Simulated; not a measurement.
# MnS: the effect of functional

MnS:

```
CELL_PARAMETERS angstrom
0.00000 2.58702 2.58702
2.58702 0.00000 2.58702
2.58702 2.58702 0.00000
ATOMIC_POSITIONS crystal
Mn 0.00000 0.00000 0.00000
S 0.50000 0.50000 0.50000
```

The cell isn't the ideal one: volume scaled by 0.98.

Alike in all runs:

| Property | Result |
| --- | --- |
| Program | unnamed code |
| Task | single point |
| Potentials or basis | all-electron LAPW, scalar-relativistic |
| Cutoff | 220 eV (chosen from the basis error) |
| Basis error allowed | 0.001 eV/atom |
| k mesh | 9 × 9 × 9 |
| Occupations | fermi-dirac, width 0.05 eV |
| Spin | collinear spin, ferromagnetic start |
| Starting moments | [4.0, 0.0] μB |

| functional | pressure (GPa) | moment (μB) |
| --- | --- | --- |
| LDA | -11.1 | 4.50 |
| PBEsol | ? | ? |
| r2SCAN | 2.0 | 4.96 |

Question: What does the run with functional PBEsol give?

Answer: Pressure -6.4 GPa; moment 4.64 μB.

Caveats: a cell with one magnetic atom can't hold antiferromagnetic order, which such compounds often take.

Wall time of the runs with 2 atoms in the input: PBEsol single point, 6.5 s; LDA single point, 8 s; r2SCAN single point, 15 s. They ran on 2 threads of Intel Xeon Platinum 8488C (Sapphire Rapids). The times give a sense of scale, and aren't a controlled comparison. The hosts were shared, so the times are rough. The program was a development build.
